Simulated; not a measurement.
A 2-atom cell of KF (Fm-3m) from a materials database, relaxed with r2SCAN: space group Fm-3m (No. 225), cubic; conventional cell a = 5.318 Å, 18.80 Å³ an atom. K has 6 F at 2.66 Å; F has 6 K at 2.66 Å. One-shot G0W0@PBE on a 6×6×6 mesh (contour deformation, no spin-orbit coupling), from a PBE gap of 6.259 eV over the mesh points (the G0W0 gap is direct on the mesh); the number N of bands summed and the screening cutoff rise together. The values are computed, spin-unpolarised, and not measurements.

```csv
N,cutoff (eV),1000/N,G0W0 gap (eV)
120,120,8.333,9.637
286,220,3.497,9.809
```

Question: Lay a straight line in 1000/N through these rows.

Answer: The slope is -0.0356 eV per unit of 1000/N and the intercept 9.933 eV.

Question: Predict the gap at N = 519 (300 eV).

Answer: 9.933 + (-0.0356) × 1.927 = 9.864 eV; the run gives 9.883 eV, +0.019 eV from the line.

Question: With that run's result added, what limit do the last two rows suggest?

Answer: Their slope is (9.883 − 9.809)/(1.927 − 3.497) = -0.0471, which meets 1/N = 0 at 9.97 eV, against 9.933 eV from the first line. The slope steepens, so 1/N isn't yet asymptotic and the true limit probably lies higher still; the k mesh isn't extrapolated.

Run times: 3 timed runs behind this (inputs of 2 atoms) needed 5.7 to 18 s of wall time each, on one NVIDIA H100 GPU, with 2 threads of AMD EPYC 7R13 (Zen 3). The hosts were shared, and the program was a development build.
